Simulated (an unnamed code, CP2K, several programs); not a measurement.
Energy against volume for CdAs2 (I4_122) from a database structure, at fixed shape and fractional coordinates, computed by several methods (PBE and r2SCAN, where shown, with plane waves in the unnamed code); the cell shown is that of r2SCAN. With free coordinates or axes held, a curve is too stiff, and on another method's shape its minimum isn't the method's own volume. It is tetragonal, I4_122 (No. 98); a = 8.050 Å, c = 4.709 Å in the conventional setting, 25.43 Å³ an atom. Around Cd lie 4 As at 2.72 Å; around As lie 2 As at 2.44 Å and 2 Cd at 2.72 Å. No spin polarisation and no zero-point or thermal motion. Energies count from each curve's lowest point; fits are third-order Birch-Murnaghan.

```
Cd As
1.0
    -4.02523    4.02523    2.35432
     4.02523   -4.02523    2.35432
     4.02523    4.02523   -2.35432
Cd As
2 4
Direct
  0.75000 0.25000 0.50000
  0.00000 0.00000 0.00000
  0.37500 0.56292 0.68792
  0.31292 0.12500 0.68792
  0.87500 0.68708 0.31208
  0.43708 0.62500 0.31208
```

PBE/DZVP (CP2K), on the shape of the cell shown:
```
V (Å³/atom)  E (meV/atom)
     22.379        152.59
     23.905         55.66
     25.430          9.52
     26.956          0.00
     28.482         16.96
```
V₀ = 26.67 Å³ an atom and B₀ = 51 GPa.

r2SCAN, on the shape of its own relaxed cell:
```
V (Å³/atom)  E (meV/atom)
     23.905         19.12
     24.668          4.49
     25.430          0.00
     26.193          4.09
     26.956         15.41
```
V₀ = 25.43 Å³ an atom and B₀ = 60 GPa.

light PBE (260 eV, its own mesh), on the shape of the cell shown:
```
V (Å³/atom)  E (meV/atom)
     23.396         93.99
     24.413         65.50
     25.430         23.26
     26.448         20.47
     27.465          0.00
     28.482         34.85
```
The points scatter about a smooth fit, as a low cutoff and a light mesh can make them, so no fit is quoted.

PBE/SZV (CP2K), on the shape of the cell shown:
```
V (Å³/atom)  E (meV/atom)
     22.379        301.09
     23.905        148.28
     25.430         57.44
     26.956         11.99
     28.482          0.00
```
The lowest point is an end point, so the minimum isn't bracketed.

PBE, on the shape of its own relaxed cell:
```tsv
V (Å³/atom)	E (meV/atom)
24.706	16.83
25.494	3.89
26.283	0.00
27.071	3.75
27.860	13.93
```
V₀ = 26.27 Å³ an atom and B₀ = 52 GPa.

Wall times with 6 atoms in the input, where recorded: PBE single point in the unnamed code (11 runs), 0.82 to 16 s each; r2SCAN single point in the unnamed code (5 runs), 28 to 31 s each. They ran on 2 threads of Arm Neoverse V1. Each time covers all that its run computed. The hosts were shared, and the unnamed code was a development build.
